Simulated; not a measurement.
**Electric field gradients in CuI**

```yaml
crystal:
  lattice:
    - [4.24370, 0.00000, 0.00000]
    - [-2.12185, 3.67515, 0.00000]
    - [0.00000, 0.00000, 6.98836]
  atoms:
    - { symbol: Cu, position: [0.66667, 0.33333, 0.87268] }
    - { symbol: Cu, position: [0.33333, 0.66667, 0.37268] }
    - { symbol: I, position: [0.66667, 0.33333, 0.50232] }
    - { symbol: I, position: [0.33333, 0.66667, 0.00232] }
```

Atom numbers follow the list: Cu1, Cu2, I3, I4.

The cell is the one relaxed in the Materials Project (mp-569346), not relaxed further here; entries there can be hypothetical.

Levels of theory: DFT, PBE, all-electron PAW with datasets made for the crystal, scalar-relativistic; DFT, PBE, PAW with the program's default frozen-core files, scalar-relativistic.

For the crystal-made all-electron datasets (AE datasets): a Γ-centred 7×7×4 k mesh, Fermi–Dirac smearing of 0.02 eV, cutoff 220 eV (chosen by the program for this cell), no spin polarisation. PAW takes a cutoff of 420 eV at this cell. The runs share mesh, smearing and spin set-up.

Spin–orbit coupling is left out, which moves gradients at and beside heavy atoms by some per cent and at worst by a factor of two.

Vzz is the principal value of largest size of the traceless field-gradient tensor, in 10²¹ V/m², and η = (Vxx − Vyy)/Vzz with |Vzz| ≥ |Vyy| ≥ |Vxx|.

```tsv
site	site symmetry	Vzz (η), AE datasets	Vzz (η), PAW
Cu1	3m.	-0.22 (η = 0.00)	-0.21 (η = 0.00)
I3	3m.	1.98 (η = 0.00)	1.98 (η = 0.00)
```

The Cartesian tensor at I3 from AE datasets, in 10²¹ V/m²:

```
-0.99  0.00  0.00
 0.00 -0.99  0.00
 0.00  0.00  1.98
```

Task: Taking Q(I-127) = -0.696 b, what quadrupole coupling constant follows at I3 from AE datasets?

Result: Cq = eQVzz/h = 24.180 MHz × -0.696 × (1.98) = -33.3 MHz.

Time and hardware: of two timed runs behind this (inputs of 4 atoms), the shorter needed 77 s of wall time and the longer 87 s, on one thread (processor not recorded). Launch command: `dft run input.yaml --threads 1 --pin off --max-ram 4096MiB --backend cpu --events-out ev --progress --plain --runs-dir out`. The program was a development build.
